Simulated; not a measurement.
# BW (Cmcm): further runs

The runs below take BW through relaxation of cell and atoms, with r2SCAN.

All numbers are computed with an electronic-structure code; they aren't measurements. Logs are shortened: lines on timing, memory, paths and dates and some standing lists are left out, and cuts for length are marked.

### Step 1. Starting point

Symmetry: Cmcm, No. 63, orthorhombic system. The conventional cell has a = 3.162 Å, b = 8.482 Å, c = 3.095 Å, α = 90.00°, β = 90.00°, γ = 90.00°. Around W (site symmetry m2m) lie 7 B at 2.32 to 2.50 Å. B (site symmetry m2m) is surrounded by 2 B at 1.86 Å.

The cell comes from a database or a generator and needn't be the stable form of this composition.

### Step 2. Relaxation of cell and atoms, r2SCAN, target pressure 20 GPa, at which the enthalpy is minimised

input.yaml

```yaml
crystal:
  lattice:
    - [1.58090606, -4.24111568, 0.0]
    - [1.58090606, 4.24111568, 0.0]
    - [0.0, 0.0, 3.0951265]
  atoms:
    - { symbol: W, position: [0.14461477, 0.85538523, 0.25] }
    - { symbol: W, position: [0.85538523, 0.14461477, 0.75] }
    - { symbol: B, position: [0.43897816, 0.56102184, 0.25] }
    - { symbol: B, position: [0.56102184, 0.43897816, 0.75] }
hamiltonian:
  xc: r2scan
  pseudopotentials: { kind: paw }
kpoints:
  mp_grid: { grid: [9, 9, 9] }
scf:
  occupations: { method: fermi_dirac, width: 0.05 }
output:
  forces: true
  stress: true
  eigenvalues: true
relax:
  f_tol: 0.01
  max_steps: 40
  cell: { stress_tol: 0.05, p_target: 20.0 }
```

Potentials or basis: built-in PAW.

Command:

```sh
> dft run input.yaml --threads 2 --pin off --max-ram 5632MiB --backend cpu --events-out ev --progress --plain --runs-dir out
```

The log of the run:

```text
Warning: RAYON_NUM_THREADS=2 ignored (pool sized by the plan → 2); use --threads N
Engine: dft, aarch64-unknown-linux-gnu
Pseudopotentials: kind: paw
Pseudopotential: W, paw, valence charge 14, recommended cutoff 500 eV (meta_gga), W.paw
Pseudopotential: B, paw, valence charge 3, recommended cutoff 500 eV (meta_gga), B.paw
Functional definition: r2SCAN
  parameter k0 = 0.174
  parameter k1 = 0.065
  parameter a1 = 4.9479
  exchange = r2scan_x(k0 = k0, k1 = k1, a1 = a1)
  correlation = r2scan_c
Crystal: 4 atoms, lattice volume = 41.504 Å³
Basis set: ecut = 500 eV, 1037 PW (Γ), exchange–correlation on 144×144×96 points (64 copies of the dense FFT grid, shifted against one another)
Bands: 21, of which v1, the nominal top of the filled ones, is band 17 counted from 1 (16 counted from 0)
Symmetry: 8 space group operations
Space group: Cmcm (ITA 63), of the structure as read, at distance tolerance 3.5e-5 Å
k-points: 125 of 729
Non-local potential: W, projectors of the file, l = 0: 3, l = 1: 2, l = 2: 2, l = 3: 1
Non-local potential: B, projectors of the file, l = 0: 2, l = 1: 2, l = 2: 1
PAW form: soft (Blöchl's): semilocal exchange-correlation on the pseudo side does not see the compensation charge
PAW frozen core: W, regenerated for the run's functional (the file was generated under x = pbe(κ = 0.804, μ = 0.2195149727645171), c = pbe(β = 0.06672455060314922))
PAW frozen core: B, regenerated for the run's functional (the file was generated under x = pbe(κ = 0.804, μ = 0.2195149727645171), c = pbe(β = 0.06672455060314922))
PAW one-centre angular grid: W, 590 points (default); XC on 160 Gauss nodes
PAW one-centre angular grid: B, 302 points (default); XC on 160 Gauss nodes
Initial density: superposition of atomic densities (neutral atoms: chi_scale 0, normalization atom), corrected by the library's trained network
Initial wavefunctions: pseudopotential atomic-orbital guess
Functional: x = r2scan, c = r2scan; τ floored in thin density (d = 2e-4 eV/Å³)
SCF iter   1: F=—  HF=-21109.106244 eV  |F-HF|=—  |Δ(HF+E_count)|=         —  Δρ=1.11e-2  dr2=6.51e-2  dr2_τ=3.41e-1  ethr=1.77e-3  ⟨swp⟩=5.8  Hψ=12721  notcnv=0
preconditioner: auto → Kerker (q_TF=auto, 2.639 Å⁻¹)  [metal: Δε(μ)=0.046 eV  Ē_g=7.906 eV  σ=0.050 eV  W_gap=0.22  n_scr=12 (ndim 8)  ℏωp=24.5 eV  f_vac=0.000  D(μ)=1.39/eV (n_scr^D=8)]
SCF iter   2: F=—  HF=-21109.175624 eV  |F-HF|=—  |Δ(HF+E_count)|=   6.94e-2  Δρ=5.95e-3  dr2=1.39e-2  dr2_τ=4.91e-4  ethr=1.92e-4  ⟨swp⟩=2.0  Hψ=5240  notcnv=0  defer=10
SCF iter   3: F=—  HF=-21109.174728 eV  |F-HF|=—  |Δ(HF+E_count)|=   8.96e-4  Δρ=9.07e-4  dr2=1.92e-4  dr2_τ=4.76e-5  ethr=4.09e-5  ⟨swp⟩=2.0  Hψ=3963  notcnv=0  defer=10
SCF iter   4: F=—  HF=-21109.174784 eV  |F-HF|=—  |Δ(HF+E_count)|=   5.61e-5  Δρ=2.44e-4  dr2=1.55e-5  dr2_τ=1.33e-6  ethr=5.65e-7  ⟨swp⟩=2.8  Hψ=4784  notcnv=0  defer=10
SCF iter   5: F=—  HF=-21109.174790 eV  |F-HF|=—  |Δ(HF+E_count)|=   5.82e-6  Δρ=5.08e-5  dr2=6.89e-7  dr2_τ=7.03e-8  ethr=4.55e-8  ⟨swp⟩=2.8  Hψ=4584  notcnv=0  defer=10
SCF iter   6: F=-21109.174790 eV  HF=-21109.174790 eV  |F-HF|=1.04e-9  |Δ(HF+E_count)|=   1.80e-7  Δρ=4.34e-6  dr2=5.86e-9  dr2_τ=7.01e-9  ethr=2.94e-10  ⟨swp⟩=6.7  Hψ=12519  notcnv=0
SCF 1 converged in 6 iterations: F = -21109.174790 eV  dr2 = 5.86e-9
relax step   1: F+E_penalty+E_count = -21109.17479002 eV  Δ(F+E_penalty+E_count) = +0.000e0 eV  max|allowed force component| = 2.526e-2 eV/Å  Δτ_max = 0.0000 Å  P = -1.092 GPa  Ω = 41.504 Å³  (6 SCF iters, dr2 threshold 1.00e-7 eV, accepted)
Crystal: 4 atoms, lattice volume = 37.054 Å³
Basis set: ecut = 500 eV, 965 PW (Γ), exchange–correlation on 144×144×96 points (64 copies of the dense FFT grid, shifted against one another)
Initial density: handed on by an earlier stage of this run
Initial wavefunctions: those handed on with the density
iter 1 solved again at ethr=1.70e-4 eV; its pass at ethr=3.10e-3 eV (dr2=5.77e-2 eV) is discarded
SCF iter   1: F=—  HF=-21108.066591 eV  |F-HF|=—  |Δ(HF+E_count)|=         —  Δρ=1.16e-2  dr2=5.73e-2  dr2_τ=9.39e-1  ethr=1.70e-4  ⟨swp⟩=1.1  Hψ=16833  notcnv=0
preconditioner: auto → Kerker (q_TF=auto, 2.689 Å⁻¹)  [metal: Δε(μ)=0.035 eV  Ē_g=8.805 eV  σ=0.050 eV  W_gap=0.17  n_scr=12 (ndim 8)  ℏωp=25.9 eV  f_vac=0.000  D(μ)=1.08/eV (n_scr^D=8)]
SCF iter   2: F=—  HF=-21108.498629 eV  |F-HF|=—  |Δ(HF+E_count)|=   4.32e-1  Δρ=7.63e-3  dr2=2.39e-2  dr2_τ=6.02e-4  ethr=1.68e-4  ⟨swp⟩=2.1  Hψ=5014  notcnv=0
[... 50 lines left out ...]
Crystal: 4 atoms, lattice volume = 39.353 Å³
iter 1 solved again at ethr=4.32e-9 eV; its pass at ethr=3.10e-3 eV (dr2=1.47e-6 eV) is discarded
SCF iter   1: F=—  HF=-21109.054278 eV  |F-HF|=—  |Δ(HF+E_count)|=         —  Δρ=3.84e-5  dr2=1.35e-6  dr2_τ=7.94e-7  ethr=4.32e-9  ⟨swp⟩=2.3  Hψ=13747  notcnv=0
preconditioner: auto → Kerker (q_TF=auto, 2.663 Å⁻¹)  [metal: Δε(μ)=0.049 eV  Ē_g=8.369 eV  σ=0.050 eV  W_gap=0.23  n_scr=12 (ndim 8)  ℏωp=25.1 eV  f_vac=0.000  D(μ)=1.29/eV (n_scr^D=8)]
SCF iter   2: F=—  HF=-21109.054278 eV  |F-HF|=—  |Δ(HF+E_count)|=   2.45e-7  Δρ=2.39e-5  dr2=5.19e-7  dr2_τ=4.08e-9  ethr=3.96e-9  ⟨swp⟩=2.0  Hψ=3525  notcnv=0
SCF iter   3: F=—  HF=-21109.054278 eV  |F-HF|=—  |Δ(HF+E_count)|=   1.48e-7  Δρ=3.91e-6  dr2=7.72e-9  dr2_τ=6.27e-10  ethr=1.53e-9  ⟨swp⟩=2.0  Hψ=3756  notcnv=0
SCF iter   4: F=-21109.054278 eV  HF=-21109.054278 eV  |F-HF|=3.78e-10  |Δ(HF+E_count)|=   1.56e-9  Δρ=1.03e-6  dr2=6.91e-10  dr2_τ=1.95e-10  ethr=1.90e-11  ⟨swp⟩=5.0  Hψ=9546  notcnv=0
SCF 7 converged in 4 iterations: F = -21109.054278 eV  dr2 = 6.91e-10
relax step   7: F+E_penalty+E_count = -21109.05427772 eV  Δ(F+E_penalty+E_count) = +4.733e-4 eV  max|allowed force component| = 2.429e-4 eV/Å  Δτ_max = 0.0002 Å  P = +20.000 GPa  Ω = 39.353 Å³  energy of the carried Pulay correction = +1.735e-6 eV  (4 SCF iters, dr2 threshold 6.48e-9 eV, accepted)
iter 1 solved again at ethr=4.83e-9 eV; its pass at ethr=3.10e-3 eV (dr2=1.64e-6 eV) is discarded
SCF iter   1: F=—  HF=-21109.054275 eV  |F-HF|=—  |Δ(HF+E_count)|=         —  Δρ=1.14e-6  dr2=6.83e-10  dr2_τ=3.19e-10  ethr=4.83e-9  ⟨swp⟩=4.1  Hψ=21831  notcnv=0
SCF iter   2: F=—  HF=-21109.054275 eV  |F-HF|=—  |Δ(HF+E_count)|=   2.31e-8  Δρ=7.27e-7  dr2=3.17e-10  dr2_τ=8.87e-12  ethr=2.01e-12  ⟨swp⟩=3.2  Hψ=5070  notcnv=0
SCF iter   3: F=-21109.054275 eV  HF=-21109.054275 eV  |F-HF|=3.64e-12  |Δ(HF+E_count)|=  6.55e-11  Δρ=1.04e-7  dr2=5.97e-12  dr2_τ=5.25e-12  ethr=1.00e-12  ⟨swp⟩=4.9  Hψ=12690  notcnv=0
SCF 8 converged in 3 iterations: F = -21109.054275 eV  dr2 = 5.97e-12
relax step   8: F+E_penalty+E_count = -21109.05427532 eV  Δ(F+E_penalty+E_count) = +2.399e-6 eV  max|allowed force component| = 2.182e-4 eV/Å  Δτ_max = 0.0000 Å  P = +20.000 GPa  Ω = 39.353 Å³  stress off target by 7.83e-4 GPa  SCF on the basis re-selected at this cell (its energy is not comparable with the rows above)  (3 SCF iters)
basis re-selected at this cell: Δ(F+E_penalty+E_count) = +2.399e-6 eV, ΔP = +0.000 GPa vs the last step (what re-selecting the basis moved, of the pressure what is left beyond the Pulay correction that the steps carried, after the strain that the cell walked since its last selection, with what the two solves' SCF thresholds leave and, on support functions, any second-order correction that the steps lacked; it is no measure of the basis error at this ecutwfc). This SCF's stress stands 7.83e-4 GPa from its target on what of the cell is left free (relax.cell.stress_tol is 5.00e-2 GPa) and its largest allowed force component is 2.18e-4 eV/Å (relax.f_tol is 1.00e-2 eV/Å): within both
SCF converged after 3 iterations
Free energy (F): -21109.054275 eV
Harris-Foulkes:  -21109.054275 eV  (|F-HF|=3.64e-12)
Internal energy: -21109.043590 eV  (E = F + TS)
E sigma→0 (E₀):  -21109.048933 eV
Entropy (-TS):   -0.010686 eV (-2.671 meV/atom)
Fermi energy:    23.060248 eV
--- Per-component energies (eV) ---
  E_band       = -115.295386
  E_kinetic    = 1016.234530
  E_local      = -1213.842828  (includes V_loc(G=0)·N_el)
  E_nonlocal   = 23.742820
  E_hartree    = 456.440017
  E_xc         = -567.293060
  E_vxc        = -611.840232  (∫ρ·V_xc dr)
  E_paw        = -17347.693517  (= ΣΔE_a)
  E_vpaw       = -273.737118  (= ΣTr[D̂ρ^β])
  E_aug_tail   = -0.000106  (compensation charges beyond the density's cutoff)
  E_vtau       = 31.267462  (kinetic-family band-sum trace: ∫τ·v_τ [+ j·A + Jᵃ·Aᵃ] dr)
  E_ewald      = -3475.418664
  E_core_change = -1.212782  (= ΣΔE_core)
  E_smearing   = -0.010686  (= −TS)
  E_closure    = 0.000000  (closes the sum)
  Σ components = -21109.054275   (vs F -21109.054275, Δ=0.00e0)
--- Forces (eV/Å), atoms counted from 1 ---
  atom   1  W     -0.00000000     0.00021815    -0.00000000
  atom   2  W      0.00000000    -0.00021815     0.00000000
  atom   3  B     -0.00000000    -0.00011493     0.00000000
  atom   4  B      0.00000000     0.00011493    -0.00000000
  max |Σ_I F_I| component: 1.39e-17 eV/Å
--- Stress (GPa, compression-positive) ---
       19.999903      -0.000000       0.000000
       -0.000000      19.999376      -0.000000
        0.000000      -0.000000      20.000783
  P = ⅓ Tr σ = 20.0000 GPa (200.000 kbar)
--- Band table (eV; the first three rows and the last of 125) ---
  k-point 0: bands = ["-53.4779", "-53.3289", "-17.6852", "-17.1919", "-17.1833", "-16.8937", "-16.6829", "-16.6712", "7.5123", "13.0702", "16.8764", "17.5067", "17.8314", "18.0127", "19.9436", "21.5500", "22.2113", "22.9730", "24.2980", "24.4746", "25.4198"]
  k-point 1: bands = ["-53.4713", "-53.3313", "-17.6536", "-17.2284", "-17.1695", "-16.8971", "-16.7462", "-16.6935", "7.7475", "13.2894", "16.3855", "17.6612", "17.6902", "18.1786", "19.6705", "20.8945", "22.1919", "23.2449", "24.1982", "24.5548", "25.3536"]
  k-point 2: bands = ["-53.4531", "-53.3388", "-17.5656", "-17.3141", "-17.1314", "-16.9087", "-16.9061", "-16.7617", "8.4149", "13.8290", "15.2664", "17.3081", "18.1295", "18.5037", "18.9402", "19.5754", "22.4505", "23.9317", "24.3922", "24.8200", "25.4714"]
  k-point 124: bands = ["-53.3919", "-53.3798", "-17.7367", "-17.7082", "-17.0372", "-16.9560", "-16.7521", "-16.7251", "10.9344", "11.9236", "15.9383", "16.9951", "18.4756", "18.6815", "18.9220", "19.7147", "21.3092", "22.4047", "22.7445", "23.5418", "25.5552"]
--- Relaxed structure (6 steps of the walk, 5 accepted, 2 SCFs on fresh bases) ---
  F+E_penalty+E_count = -21109.05427532 eV   max|allowed force component| = 2.182e-4 eV/Å   (the final SCF, on the basis selected at the relaxed cell)
  cell:  # Å, volume = 39.3525 Å³
    - [1.552221106157474, -4.16693079071142, 0.0]
    - [1.552221106157474, 4.16693079071142, 0.0]
    - [0.0, 0.0, 3.0420956508115022]
  atoms:
    - { symbol: W, position: [0.14507228803436995, 0.85492771196563, 0.25000000000000006] }
    - { symbol: W, position: [0.85492771196563, 0.14507228803436995, 0.7500000000000001] }
    - { symbol: B, position: [0.4385925332010653, 0.5614074667989347, 0.25000000000000006] }
    - { symbol: B, position: [0.5614074667989347, 0.4385925332010653, 0.7500000000000001] }
```

Run time: 67 s. Hardware: 2 threads of Arm Neoverse V1, shared host; peak memory 0.56 GiB.

Results:

| Quantity | Value |
| --- | --- |
| Free energy | -21109.0543 eV |
| Relaxed volume | 9.84 Å³/atom |
| Relaxed cell | a = 4.447 Å, b = 4.447 Å, c = 3.042 Å, α = 90.00°, β = 90.00°, γ = 139.14° |
| Space group after relaxing (to 0.05 Å) | Cmcm (No. 63) |
| Energy change on relaxing (the enthalpy is what falls) | +30.1 meV/atom |
| Ionic steps | 7 |
| Pressure after relaxing | 20.0 GPa |
| Band gap on the k mesh | none (metal or under the smearing width) |

Step by step:
```tsv
step	energy change (eV)	largest force (eV/Å)	volume (Å³)
1	0.0000	0.0253	41.50
2	0.0900	0.0848	39.62
3	0.1184	0.0266	39.36
4	0.1191	0.0038	39.36
5	0.1200	0.0038	39.36
6	0.1205	0.0002	39.35
7	0.1205	0.0002	39.35
```

Final structure:
```cif
data_structure
_symmetry_space_group_name_H-M 'P 1'
_symmetry_Int_Tables_number 1
_cell_length_a 4.4467
_cell_length_b 4.4467
_cell_length_c 3.0421
_cell_angle_alpha 90.000
_cell_angle_beta 90.000
_cell_angle_gamma 139.138
_cell_volume 39.35
loop_
_atom_site_label
_atom_site_type_symbol
_atom_site_fract_x
_atom_site_fract_y
_atom_site_fract_z
_atom_site_occupancy
W1 W 0.14507 0.85493 0.25000 1
W2 W 0.85493 0.14507 0.75000 1
B1 B 0.43859 0.56141 0.25000 1
B2 B 0.56141 0.43859 0.75000 1
```

Levels at points of the mesh, in eV from the Fermi level:
| k point | band 14 | band 15 | band 16 | band 17 | band 18 | band 19 | band 20 | band 21 |
| --- | --- | --- | --- | --- | --- | --- | --- | --- |
| (0.00, 0.00, 0.00) | -5.05 | -3.12 | -1.51 | -0.85 | -0.09 | 1.24 | 1.41 | 2.36 |

Caveat: the plane-wave basis is chosen anew once the cell has moved, so the energies of steps on either side of that aren't comparable; the PAW data sets come from PBE, with cores solved anew for the run's functional, which leaves a small shift of forces and pressure.

### Step 3. Relaxation of cell and atoms, r2SCAN, target pressure 30 GPa, at which the enthalpy is minimised

input.yaml: that of step 2 with these lines changed.

```diff
@@ -21,2 +21,6 @@
   eigenvalues: true
+  write_density: true
+  write_potential: true
+  elf: true
+  volumetric_format: npy
 relax:
@@ -24,2 +28,2 @@
   max_steps: 40
-  cell: { stress_tol: 0.05, p_target: 20.0 }
+  cell: { stress_tol: 0.05, p_target: 30.0 }
```

Potentials or basis: built-in PAW.

Command:

```sh
> dft run input.yaml --threads 2 --pin off --max-ram 5632MiB --backend cpu --events-out ev --progress --plain --runs-dir out
```

Wall time 72 s (2 threads of Arm Neoverse V1, shared host); peak memory 0.56 GiB.

Results (log left out):

| Property | Result |
| --- | --- |
| Free energy | -21108.9228 eV |
| Relaxed volume | 9.63 Å³/atom |
| Relaxed cell | a = 4.416 Å, b = 4.416 Å, c = 3.020 Å, α = 90.00°, β = 90.00°, γ = 139.16° |
| Space group after relaxing (to 0.05 Å) | Cmcm (No. 63) |
| Energy change on relaxing (the enthalpy is what falls) | +63.0 meV/atom |
| Ionic steps | 8 |
| Pressure after relaxing | 30.0 GPa |
| Band gap on the k mesh | none (metal or under the smearing width) |

The path:
| step | energy change (eV) | largest force (eV/Å) | volume (Å³) |
| --- | --- | --- | --- |
| 1 | 0.0000 | 0.0253 | 41.50 |
| 2 | 0.9182 | 1.7180 | 36.36 |
| 3 | 0.1992 | 0.1037 | 38.81 |
| 4 | 0.2479 | 0.0062 | 38.52 |
| 5 | 0.2514 | 0.0256 | 38.50 |
| 6 | 0.2497 | 0.0036 | 38.51 |
| 7 | 0.2508 | 0.0004 | 38.51 |
| 8 | 0.2520 | 0.0004 | 38.51 |

Final structure:
```yaml
crystal:
  lattice:
    - [1.54059, -4.13838, 0.00000]
    - [1.54059, 4.13838, 0.00000]
    - [0.00000, 0.00000, 3.01987]
  atoms:
    - { symbol: W, position: [0.14524, 0.85476, 0.25000] }
    - { symbol: W, position: [0.85476, 0.14524, 0.75000] }
    - { symbol: B, position: [0.43858, 0.56142, 0.25000] }
    - { symbol: B, position: [0.56142, 0.43858, 0.75000] }
```

Levels at points of the mesh, in eV from the Fermi level:
```tsv
k point	band 14	band 15	band 16	band 17	band 18	band 19	band 20	band 21
(0.00, 0.00, 0.00)	-5.15	-3.18	-1.54	-0.86	-0.09	1.29	1.47	2.40
```

Caveat: the plane-wave basis is chosen anew once the cell has moved, so the energies of steps on either side of that aren't comparable; the PAW data sets come from PBE, with cores solved anew for the run's functional, which leaves a small shift of forces and pressure. The run has no spin-orbit coupling, so splittings on W are missing.
